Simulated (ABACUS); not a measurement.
# ZrH (P4_2/mmc) in ABACUS: reference runs

Aim: a first look at ZrH with PBE, on the cell as given and on a disturbed one.

All numbers are computed with ABACUS 3.10.1; they aren't measurements. Logs are shortened: lines on timing, memory, paths and dates and some standing lists are left out, and cuts for length are marked.

### 1 Starting point

Symmetry: P4_2/mmc, No. 131, tetragonal system. Conventional cell: a = 3.243 Å, b = 3.243 Å, c = 4.948 Å, α = 90.00°, β = 90.00°, γ = 90.00°. Around Zr (site symmetry mmm) lie 4 H at 2.04 Å. H (site symmetry -4m2) is surrounded by 4 Zr at 2.04 Å.

### 2 Single point, PBE

INPUT reads:

```
INPUT_PARAMETERS
suffix              ZrH
calculation         scf
basis_type          pw
pseudo_dir          ./
symmetry            1
dft_functional      pbe
ecutwfc             73
pseudo_rcut         10
nspin               1
nbands              17
ks_solver           dav
smearing_method     fd
smearing_sigma      0.00367493
scf_thr             1e-08
scf_nmax            100
mixing_type         broyden
mixing_beta         0.7
cal_force           1
cal_stress          1
kpar                4
```

STRU reads:

```
ATOMIC_SPECIES
Zr 91.2240 Zr.upf
H 1.0080 H.upf

LATTICE_CONSTANT
1.8897261246

LATTICE_VECTORS
3.2427916985 0.0000000000 0.0000000000
0.0000000000 3.2427916985 0.0000000000
0.0000000000 0.0000000000 4.9480000000

ATOMIC_POSITIONS
Direct

Zr
0.0
2
0.5000000000 0.0000000000 0.5000000000 1 1 1
0.0000000000 0.5000000000 0.0000000000 1 1 1

H
0.0
2
0.0000000000 0.0000000000 0.2500000000 1 1 1
0.0000000000 0.0000000000 0.7500000000 1 1 1
```

KPT reads:

```
K_POINTS
0
Gamma
8 8 6 0 0 0
```

Potentials or basis: PseudoDojo NC SR 0.4.1 PBE standard, plane waves.

The run is started by

```console
$ OMP_NUM_THREADS=1 mpirun -np 4 abacus > log
```

running log:

```text
ABACUS v3.10.1

               Atomic-orbital Based Ab-initio Computation at UStc

 ------------------------------------------------------------------------------------

 READING GENERAL INFORMATION
                           global_out_dir = OUT.ZrH/
                           global_in_card = INPUT
                               pseudo_dir = ./
                              orbital_dir =
                                    DSIZE = 4
                                    GSIZE = 1
[... 5 lines left out ...]

 READING ATOM TYPE 1
                               atom label = Zr
                      L=0, number of zeta = 1
                      L=1, number of zeta = 1
                      L=2, number of zeta = 1
             number of atom for this type = 2

 READING ATOM TYPE 2
                               atom label = H
                      L=0, number of zeta = 1
                      L=1, number of zeta = 1
                      L=2, number of zeta = 1
             number of atom for this type = 2

                        TOTAL ATOM NUMBER = 4
DIRECT COORDINATES
    atom                   x                   y                   z     mag                  vx                  vy                  vz
taud_Zr1            0.5000000000        0.0000000000        0.5000000000  0.0000        0.0000000000        0.0000000000        0.0000000000
taud_Zr2            0.0000000000        0.5000000000        0.0000000000  0.0000        0.0000000000        0.0000000000        0.0000000000
taud_H1            0.0000000000        0.0000000000        0.2500000000  0.0000        0.0000000000        0.0000000000        0.0000000000
taud_H2            0.0000000000        0.0000000000        0.7500000000  0.0000        0.0000000000        0.0000000000        0.0000000000

                          Volume (Bohr^3) = 351.127
                             Volume (A^3) = 52.0316

 Lattice vectors: (Cartesian coordinate: in unit of a_0)
             +3.24279                  +0                  +0
                   +0            +3.24279                  +0
                   +0                  +0              +4.948
 Reciprocal vectors: (Cartesian coordinate: in unit of 2 pi/a_0)
            +0.308376                  -0                  +0
                   -0           +0.308376                  -0
                   +0                  -0           +0.202102
 The esolver type has been set to : ksdft_pw

                PAO radial cut off (Bohr) = 10

 Read in pseudopotential file is Zr.upf
                     pseudopotential type = NC
          exchange-correlation functional = PBE
                 nonlocal core correction = 1
                        valence electrons = 12
                                     lmax = 2
                           number of zeta = 4
                     number of projectors = 6
                           L of projector = 0
[... 5 lines left out ...]
                PAO radial cut off (Bohr) = 10

 Read in pseudopotential file is H.upf
                     pseudopotential type = NC
          exchange-correlation functional = PBE
                 nonlocal core correction = 0
                        valence electrons = 1
                                     lmax = 1
                           number of zeta = 1
                     number of projectors = 3
                           L of projector = 0
                           L of projector = 0
                           L of projector = 1
     initial pseudo atomic orbital number = 22

 SETUP THE ELECTRONS NUMBER
            electron number of element Zr = 12
      total electron number of element Zr = 24
             electron number of element H = 1
       total electron number of element H = 2
            AUTOSET number of electrons:  = 26
                           occupied bands = 13
                                   NBANDS = 17
                                   NLOCAL = 36

%%%%%%%%%%%%%%%%%%%%%%%%%%%%%%%%%%%%%%%%%%%%%%%%%%%%%%%%%%%%%%%%%%%%%%%%%%%%%%%%%%%%%%%%%%%%%%%%%%%%%%%%%%
 Warning: the number of valence electrons in pseudopotential > 4 for Zr: [Kr] 4d2 5s2
 Pseudopotentials with additional electrons can yield (more) accurate outcomes, but may be less efficient.
 If you're confident that your chosen pseudopotential is appropriate, you can safely ignore this warning.
%%%%%%%%%%%%%%%%%%%%%%%%%%%%%%%%%%%%%%%%%%%%%%%%%%%%%%%%%%%%%%%%%%%%%%%%%%%%%%%%%%%%%%%%%%%%%%%%%%%%%%%%%%

 SETUP THE PLANE WAVE BASIS
 energy cutoff for charge/potential (unit:Ry) = 292
            fft grid for charge/potential = [ 36, 36, 54 ]
                        fft grid division = [ 1, 1, 1 ]
        big fft grid for charge/potential = [ 36, 36, 54 ]
                                     nbxx = 69984
                                     nrxx = 69984

 SETUP PLANE WAVES FOR CHARGE/POTENTIAL
                    number of plane waves = 29671
                         number of sticks = 877

 PARALLEL PW FOR CHARGE/POTENTIAL
     PROC   COLUMNS(POT)             PW
        1            877          29671
 --------------- sum -------------------
        1            877          29671
                            number of |g| = 1919
                                  max |g| = 26.4025
                                  min |g| = 0

----------- Double Check Mixing Parameters Begin ------------
mixing_type: broyden
mixing_beta: 0.7
mixing_gg0: 1
mixing_gg0_min: 0.1
mixing_ndim: 8
----------- Double Check Mixing Parameters End ------------

 LATTICE VECTORS: (CARTESIAN COORDINATE: IN UNIT OF A0)
             +3.24279                  +0                  +0
                   +0            +3.24279                  +0
                   +0                  +0              +4.948
                       right hand lattice = 1
                                   NORM_A = 3.24279
                                   NORM_B = 3.24279
                                   NORM_C = 4.948
                           ALPHA (DEGREE) = 90
                           BETA  (DEGREE) = 90
                           GAMMA (DEGREE) = 90

 The lattice vectors have been changed (STRU_SIMPLE.cif)

(for optimal symmetric configuration:)
                             BRAVAIS TYPE = 5
                     BRAVAIS LATTICE NAME = 05. Tetrogonal P (simple)
                                    ibrav = 5
                                    IBRAV = 5
                                  BRAVAIS = SIMPLE TETROGONAL CELL
                       LATTICE CONSTANT A = 3.24279
                                C/A RATIO = 1.52585
Original cell was already a primitive cell.
                        ROTATION MATRICES = 16
              PURE POINT GROUP OPERATIONS = 8
                   SPACE GROUP OPERATIONS = 16
                                       C2 = 3
                                       C3 = 0
                                       C4 = 0
                                       C6 = 0
                                       S1 = 3
                                       S3 = 0
                                       S4 = 0
                                       S6 = 0
                              POINT GROUP = D_2h
               POINT GROUP IN SPACE GROUP = D_4h

 SETUP K-POINTS
                                    nspin = 1
                   Input type of k points = Monkhorst-Pack(Gamma)
                                   nkstot = 384
                       right hand lattice = 1
(for reciprocal lattice: )
                             BRAVAIS TYPE = 5
                     BRAVAIS LATTICE NAME = 05. Tetrogonal P (simple)
                                    ibrav = 5
                       right hand lattice = 1
(for k-lattice: )
                             BRAVAIS TYPE = 5
                     BRAVAIS LATTICE NAME = 05. Tetrogonal P (simple)
                                    ibrav = 5
                       right hand lattice = 1
                        ROTATION MATRICES = 16
                               nkstot_ibz = 60
K-POINTS REDUCTION ACCORDING TO SYMMETRY
     IBZ    DIRECT_X    DIRECT_Y    DIRECT_Z  WEIGHT  ibz2bz
       1  0.00000000  0.00000000  0.00000000  0.0026       0
       2  0.12500000  0.00000000  0.00000000  0.0104       1
       3  0.25000000  0.00000000  0.00000000  0.0104       2
       4  0.37500000  0.00000000  0.00000000  0.0104       3
       5  0.50000000  0.00000000  0.00000000  0.0052       4
       6  0.12500000  0.12500000  0.00000000  0.0104       9
[... 22 lines left out ...]
      29  0.50000000  0.37500000  0.16666667  0.0208      92
      30  0.50000000  0.50000000  0.16666667  0.0052     100
[... 30 further k points ...]

                               nkstot now = 60
[... K-POINTS DIRECT COORDINATES: 60 rows ...]

           k-point number in this process = 15
       minimum distributed K point number = 15
[... stars of the k points ...]

[... K-POINTS CARTESIAN COORDINATES: 15 rows ...]

[... K-POINTS DIRECT COORDINATES: 15 rows ...]

 SETUP PLANE WAVES FOR WAVE FUNCTIONS
     energy cutoff for wavefunc (unit:Ry) = 73
              fft grid for wave functions = [ 36, 36, 54 ]
                    number of plane waves = 4719
                         number of sticks = 253

 PARALLEL PW FOR WAVE FUNCTIONS
     PROC   COLUMNS(POT)             PW
        1            253           4719
 --------------- sum -------------------
        1            253           4719

 SETUP NONLOCAL PSEUDOPOTENTIALS IN PLANE WAVE BASIS
 Zr non-local projectors:
 projector 1 L=0
 projector 2 L=0
 projector 3 L=1
 projector 4 L=1
 projector 5 L=2
 projector 6 L=2
 H non-local projectors:
 projector 1 L=0
 projector 2 L=0
 projector 3 L=1
      TOTAL NUMBER OF NONLOCAL PROJECTORS = 46

 Init Non-Local PseudoPotential table :
 Init Non-Local-Pseudopotential done.

                                     npwx = 3741

 Make real space PAO into reciprocal space.
       max mesh points in Pseudopotential = 1001
     dq(describe PAO in reciprocal space) = 0.01
                                    max q = 1030

 number of pseudo atomic orbitals for Zr is 4
WARNING: norm of atomic wavefunction # 3 of atomic type Zr is 0.999918, renormalized
WARNING: norm of atomic wavefunction # 4 of atomic type Zr is 0.999492, renormalized

 number of pseudo atomic orbitals for H is 1
WARNING: norm of atomic wavefunction # 1 of atomic type H is 0.999995, renormalized

 -------------------------------------------
 SELF-CONSISTENT
 -------------------------------------------
                                 init_chg = atomic

 PW ALGORITHM --------------- ION=   1  ELEC=   1--------------------------------
 Notice: Threshold on eigenvalues was too large.
 hsover_error=0.26 > DRHO=0.177315
 Origin diag ethr = 0.01
 New diag ethr = 0.000681981

 Density error is 0.177364772422
                          Error Threshold = 0.000681981264828
----------------------------------------------------------
     Energy           Rydberg                 eV
----------------------------------------------------------
 E_KohnSham     -204.9100393280      -2787.9441122656
 E_Harris       -206.9635921889      -2815.8841323168
 E_Fermi        0.9730209351         13.2386289906
----------------------------------------------------------
[... 63 lines left out ...]
 Density error is 1.10086121747e-09
                          Error Threshold = 1.04904632812e-10
----------------------------------------------------------
     Energy           Rydberg                 eV
----------------------------------------------------------
 E_KohnSham     -204.9436418732      -2788.4012983467
 E_KS(sigma->0) -204.9430073646      -2788.3926654152
 E_Harris       -204.9438439853      -2788.4040482229
 E_band         -15.7927771805       -214.8717568998
 E_one_elec     -38.3076660750       -521.2025357008
 E_Hartree      28.8079528169        391.9523060256
 E_xc           -41.5599576250       -565.4522323388
 E_Ewald        -153.8827019731      -2093.6815704697
 E_entropy(-TS) -0.0012690171        -0.0172658630
 E_descf        0.0000000000         0.0000000000
 E_exx          0.0000000000         0.0000000000
 E_Fermi        0.9480902903         12.8994301668
----------------------------------------------------------

 charge density convergence is achieved
 final etot is -2788.4012983 eV
 EFERMI = 12.899430167 eV

 STATE ENERGY(eV) AND OCCUPATIONS    NSPIN == 1
 1/15 kpoint (Cartesian) = 0.0000 0.0000 0.0000 (3741 pws)
       1       -36.0435     0.00520833
       2       -35.9370     0.00520833
       3       -14.4049     0.00520833
       4       -13.9188     0.00520833
       5       -13.9188     0.00520833
       6       -13.7121     0.00520833
[... 9 lines left out ...]
      16        15.1987    5.56391e-23
      17        16.2415    4.87748e-32
[... 78 lines left out ...]
       1       -36.0234      0.0208333
       2       -35.9324      0.0208333
       3       -14.3374      0.0208333
       4       -14.0104      0.0208333
       5       -13.9504      0.0208333
       6       -13.7974      0.0208333
[... 9 lines left out ...]
      16        15.1470    6.26518e-22
      17        15.7976    1.39867e-27

[... levels at 9 further k points ...]

------------------------------------------------------------------------------------------
 TOTAL-FORCE (eV/Angstrom)
------------------------------------------------------------------------------------------
                       Zr1         0.0000000000         0.0000000000         0.0000000000
                       Zr2         0.0000000000         0.0000000000         0.0000000000
                        H1         0.0000000000         0.0000000000         0.0000000000
                        H2         0.0000000000         0.0000000000         0.0000000000
------------------------------------------------------------------------------------------

----------------------------------------------------------------
 TOTAL-STRESS (KBAR)
----------------------------------------------------------------
         5.1735725163         0.0000000000         0.0000000000
         0.0000000000         5.1735725163         0.0000000000
         0.0000000000         0.0000000000        20.4180377061
----------------------------------------------------------------
 TOTAL-PRESSURE: 10.255061 KBAR

 --------------------------------------------
 !FINAL_ETOT_IS -2788.4012983466855076 eV
 --------------------------------------------
```

Wall time 11 s (4 MPI ranks of AMD EPYC 9R45 (Zen 5), shared host); peak memory 0.4 GiB.

Results:

```
Free energy            : -2788.4013 eV
Pressure               : 1.0 GPa
Band gap on the k mesh : none (metal or under the smearing width)
```

Stress tensor (GPa, compression positive):
```
0.52 0.00 0.00
0.00 0.52 0.00
0.00 0.00 2.04
```

Caveat: there are fewer bands than atomic start orbitals, so a level may be missed at k points of high symmetry.

### 3 Single point, PBE (atoms moved at random, drawn with an rms of 0.05 Å)

INPUT is that of step 2.

STRU reads:

```
ATOMIC_SPECIES
Zr 91.2240 Zr.upf
H 1.0080 H.upf

LATTICE_CONSTANT
1.8897261246

LATTICE_VECTORS
3.2427916985 0.0000000000 0.0000000000
0.0000000000 3.2427916985 0.0000000000
0.0000000000 0.0000000000 4.9480000000

ATOMIC_POSITIONS
Direct

Zr
0.0
2
0.5070100000 0.0080040000 0.4913320000 1 1 1
-0.0062170000 0.4801790000 -0.0028510000 1 1 1

H
0.0
2
-0.0043630000 -0.0011720000 0.2602110000 1 1 1
-0.0140320000 -0.0054580000 0.7537820000 1 1 1
```

KPT is that of step 2.

Potentials or basis: PseudoDojo NC SR 0.4.1 PBE standard, plane waves.

The run is started by

```console
$ OMP_NUM_THREADS=1 mpirun -np 4 abacus > log
```

running log:

```text
ABACUS v3.10.1

               Atomic-orbital Based Ab-initio Computation at UStc

 ------------------------------------------------------------------------------------

 READING GENERAL INFORMATION
                           global_out_dir = OUT.ZrH/
                           global_in_card = INPUT
                               pseudo_dir = ./
                              orbital_dir =
                                    DSIZE = 4
                                    GSIZE = 1
[... 5 lines left out ...]

 READING ATOM TYPE 1
                               atom label = Zr
                      L=0, number of zeta = 1
                      L=1, number of zeta = 1
[... 377 lines left out ...]
       5       -13.9162     0.00520833
       6       -13.7068     0.00520833
[... 9 lines left out ...]
      16        15.1805    8.08964e-23
[... 82 lines left out ...]
       4       -13.9920      0.0104167
       5       -13.9042      0.0104167
       6       -13.7605      0.0104167
[... 9 lines left out ...]
      16        15.2647    2.99888e-23
      17        15.9457    3.64517e-29

[... levels at 43 further k points ...]

------------------------------------------------------------------------------------------
 TOTAL-FORCE (eV/Angstrom)
------------------------------------------------------------------------------------------
                       Zr1        -0.5023158690        -0.2373958634         0.4679827446
                       Zr2         0.0620357173         0.5627382502         0.1818408834
                        H1         0.1968674703        -0.1622034288        -0.4303643848
                        H2         0.2434126813        -0.1631389580        -0.2194592432
------------------------------------------------------------------------------------------

----------------------------------------------------------------
 TOTAL-STRESS (KBAR)
----------------------------------------------------------------
        16.3201282039         0.0522842694         1.0223955191
         0.0522842694         3.0264940220         1.3055490022
         1.0223955191         1.3055490022        24.9180869475
----------------------------------------------------------------
 TOTAL-PRESSURE: 14.754903 KBAR

 --------------------------------------------
 !FINAL_ETOT_IS -2788.3435312329702356 eV
 --------------------------------------------
```

stdout:

```text
ABACUS v3.10.1

               Atomic-orbital Based Ab-initio Computation at UStc

%%%%%%%%%%%%%%%%%%%%%%%%%%%%%%%%%%%%%%%%%%%%%%%%%%%%%%%%%%%%%%%%%%%%%%%%%%%%%%%%%%%%%%%%%%%%%%%%%%%%%%%%%
 Warning: the number of valence electrons in pseudopotential > 4 for Zr: [Kr] 4d2 5s2
[... 35 lines left out ...]
 TOTAL-STRESS (KBAR)
----------------------------------------------------------------
        16.3201282039         0.0522842694         1.0223955191
         0.0522842694         3.0264940220         1.3055490022
         1.0223955191         1.3055490022        24.9180869475
----------------------------------------------------------------
 TOTAL-PRESSURE: 14.754903 KBAR
```

Run time: 38 s. Hardware: 4 MPI ranks of AMD EPYC 9R45 (Zen 5), shared host; peak memory 0.56 GiB.

Results:

* Free energy: -2788.3435 eV
* Pressure: 1.5 GPa
* Largest force: 0.726 eV/Å
* Band gap on the k mesh: none (metal or under the smearing width)

Forces in eV/Å, atoms in the order of the input:
```
Zr  -0.502 -0.237  0.468
Zr   0.062  0.563  0.182
H    0.197 -0.162 -0.430
H    0.243 -0.163 -0.219
```

Caveat: there are fewer bands than atomic start orbitals, so a level may be missed at k points of high symmetry.
